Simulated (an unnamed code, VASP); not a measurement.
Given: the input of a run of the unnamed code on TaN.

Contents of input.yaml:

```yaml
crystal:
  lattice:
    - [2.9766623284, 0.0, 0.0]
    - [-1.4883311642, 2.5778651949, 0.0]
    - [0.0, 0.0, 2.9209385612]
  atoms:
    - { symbol: Ta, position: [0.0, 0.0, 0.5] }
    - { symbol: "N", position: [0.6666666667, 0.3333333333, 0.0] }
hamiltonian:
  xc: lda
  pseudopotentials: { kind: paw }
kpoints:
  mp_grid: { grid: [10, 10, 9] }
scf:
  occupations: { method: fermi_dirac, width: 0.05 }
output:
  forces: true
  stress: true
  eigenvalues: true
```

Potentials or basis: unnamed-code PAW.

Command:

```bash
$ dft run input.yaml --threads 2 --pin off --max-ram 5632MiB --backend cpu --events-out ev --progress --plain --runs-dir out
```

Question: Set up the same calculation for VASP 6.6.1. Potentials there: VASP PAW LDA potentials, release 64 (Ta_pv, N).

Answer: As run (the cutoff follows the program's own potentials):

The input INCAR:

```
ALGO = Normal
EDIFF = 1E-7
ENCUT = 520
ISIF = 2
ISMEAR = -1
LASPH = T
LCHARG = F
LREAL = F
LWAVE = F
NBANDS = 15
NELM = 60
PREC = Accurate
SIGMA = 0.05
```

Contents of KPOINTS:

```
k-points
0
Gamma
  10 10 9
```

POSCAR

```
TaN
1.0
    2.9766623284      0.0000000000      0.0000000000
   -1.4883311642      2.5778651949      0.0000000000
    0.0000000000      0.0000000000      2.9209385612
Ta N
1 1
Direct
    0.0000000000      0.0000000000      0.5000000000
    0.6666666667      0.3333333333      0.0000000000
```

Potentials or basis: VASP PAW LDA potentials, release 64 (Ta_pv, N).

Launch:

```console
$ cat potpaw_LDA.64/Ta_pv/POTCAR potpaw_LDA.64/N/POTCAR > POTCAR
$ mpirun -np 1 vasp_std > vasp.out
```

Both were run:

|  | VASP | unnamed code | unnamed code less VASP |
| --- | --- | --- | --- |
| gap on the k mesh at the Fermi level (eV) | none | none | - |
| pressure (GPa) | -22.0 | -23.5 | -1.49 |
| largest component of the traceless stress (GPa) | 1.90 | 2.01 | +0.109 |

A gap of «none» marks a metal or a gap that the smearing closes. The two sets of potentials don't hold the same shells in valence.

Caveats: so large a pressure means that the cell lies far from this level's equilibrium, or that cutoff or potentials fall short (VASP); the pressure holds a Pulay correction of +0.6 GPa for the finite cutoff (unnamed code); the PAW data sets come from PBE, with cores solved anew for the run's functional, which leaves a small shift of forces and pressure (unnamed code). Spin-orbit coupling is left out, which matters for the levels of Ta.

Run times:

- unnamed code: 1 s of wall time on 2 threads of an AMD EPYC 7R13 (Zen 3), started by `dft run input.yaml --threads 2 --pin off --max-ram 5632MiB --backend cpu --events-out ev --progress --plain --runs-dir out`.

Each time is that of a single run on a host shared with other jobs, which can slow it. A run may also have computed things that aren't shown. The unnamed code was a development build.
